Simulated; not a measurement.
VOF3 — field gradients at the nuclei

The cell is a Materials Project structure (computed, not necessarily an observed phase), atoms as given.

```xyz
20
Lattice="5.4205 0.0000 0.0000 0.3331 5.5823 0.0000 0.0138 0.1099 9.5615" Properties=species:S:1:pos:R:3 pbc="T T T"
V     0.3122    0.2505    0.0929
V     3.1480    2.7606    9.4811
V     2.7973    5.4287    4.8321
V     5.3911    2.5852    4.7252
O     1.2903    1.5419    0.3554
O     4.4330    1.3204    4.4648
O     1.5066    4.5060    5.0823
O     4.0216    1.3670    9.2725
F     1.7979    4.4441    0.3207
F     2.3655    0.2796    3.1152
F     3.1737    2.8309    1.6778
F     0.6853    2.9134    3.1365
F     5.2604    5.4658    1.6312
F     1.5992    1.6003    5.1938
F     4.0825    4.0314    4.3675
F     0.3287    0.1346    7.8991
F     5.1843    2.9536    6.4452
F     2.3282    2.9509    7.9235
F     3.5544    5.5817    6.4274
F     4.4143    3.9757    9.1704
```

Sites (sets of like atoms) are named by element and the number of their first atom in this list.

Level of theory: DFT, PBE, plane waves and PAW, scalar-relativistic, 420 eV cutoff, Γ-centred 4×4×2 k-points, Fermi–Dirac smearing 0.02 eV.

C_Q = eQV_zz/h, which is 24.18 MHz for Q = 1 b and V_zz = 10²¹ V/m²; η = (V_xx − V_yy)/V_zz.

⁵¹V: I = 7/2, Q = -52.00 mb; O-17: I = 5/2, Q = -25.58 mb. Nuclear quadrupole moments: year-2017 set (Pyykkö).

(1) Which values are expected at the nuclei?

## Answers

(1) 

| site | atoms (order as listed) | first shell | V_xx, V_yy, V_zz (10²¹ V/m²) | η | C_Q (MHz) |
| --- | --- | --- | --- | --- | --- |
| V1 | 1 | 2 O at 1.64–2.03 Å, 3 F at 1.77–1.82 Å | 0.88, 5.45, -6.34 | 0.72 | 7.97 |
| V2 | 2 | 1 O at 1.66 Å, 3 F at 1.77–1.78 Å; also 1 O at 2.20 Å, 1 F at 2.27 Å | 0.31, 7.28, -7.59 | 0.92 | 9.55 |
| V3 | 3 | 1 O at 1.61 Å, 4 F at 1.77–1.99 Å | -2.43, -8.12, 10.56 | 0.54 | -13.3 |
| V4 | 4 | 1 O at 1.61 Å, 4 F at 1.77–1.98 Å | -2.26, -8.27, 10.53 | 0.57 | -13.2 |
| O5 | 5 | 1 V at 1.64 Å; also 1 V at 2.20 Å | 1.36, 2.56, -3.91 | 0.31 | 2.42 |
| O6 | 6 | 1 V at 1.61 Å; also 1 V at 2.49 Å | -0.43, -3.55, 3.97 | 0.78 | -2.46 |
| O7 | 7 | 1 V at 1.61 Å; also 1 V at 2.49 Å | -0.40, -3.51, 3.91 | 0.80 | -2.42 |
| O8 | 8 | 2 V at 1.66–2.03 Å, angle 147° | 0.61, 3.00, -3.61 | 0.66 | 2.23 |
| F9 | 9 | 2 V at 1.82–2.27 Å, angle 162° | -5.43, -6.00, 11.43 | 0.05 | – |
| F10 | 10 | 1 V at 1.77 Å | 0.29, 6.96, -7.25 | 0.92 | – |
| F11 | 11 | 1 V at 1.77 Å | -1.64, -6.33, 7.97 | 0.59 | – |
| F12 | 12 | 1 V at 1.77 Å | 0.67, 6.73, -7.40 | 0.82 | – |
| F13 | 13 | 1 V at 1.77 Å | -2.09, -6.04, 8.13 | 0.49 | – |
| F14 | 14 | 2 V at 1.96–1.99 Å, angle 140° | -4.45, -8.76, 13.21 | 0.33 | – |
| F15 | 15 | 2 V at 1.95–1.98 Å, angle 156° | -6.89, -7.57, 14.47 | 0.05 | – |
| F16 | 16 | 1 V at 1.77 Å | -1.97, -5.84, 7.81 | 0.50 | – |
| F17 | 17 | 1 V at 1.77 Å | 0.39, 6.74, -7.13 | 0.89 | – |
| F18 | 18 | 1 V at 1.77 Å | -1.99, -6.25, 8.24 | 0.52 | – |
| F19 | 19 | 1 V at 1.77 Å | 0.76, 6.76, -7.52 | 0.80 | – |
| F20 | 20 | 1 V at 1.78 Å; also 1 V at 2.62 Å | -4.70, -5.32, 10.02 | 0.06 | – |

At F11, F13, F16 and F20 V_zz points along its bond to V (within 12°) in each case. At F14 and F15 V_zz runs parallel to the line that joins its two neighbours (within 1°) in each case. At F9 V_zz points along the line of its two bonds (within 4°).

F has no stable isotope with a ground-state quadrupole moment in the table, so no C_Q is given.

The largest force is 1.3 eV/Å, so the atoms aren't at the calculated equilibrium and relaxing them would move these values.

The run took 54 s of wall time (44 s of CPU time) and 0.78 GiB at its peak, on 1 thread of Intel Xeon 6975P-C (Granite Rapids) (x86_64; 16 cores open to the job, memory cap 2.5 GiB, no GPU), a shared host with a load of 0.3 a core.
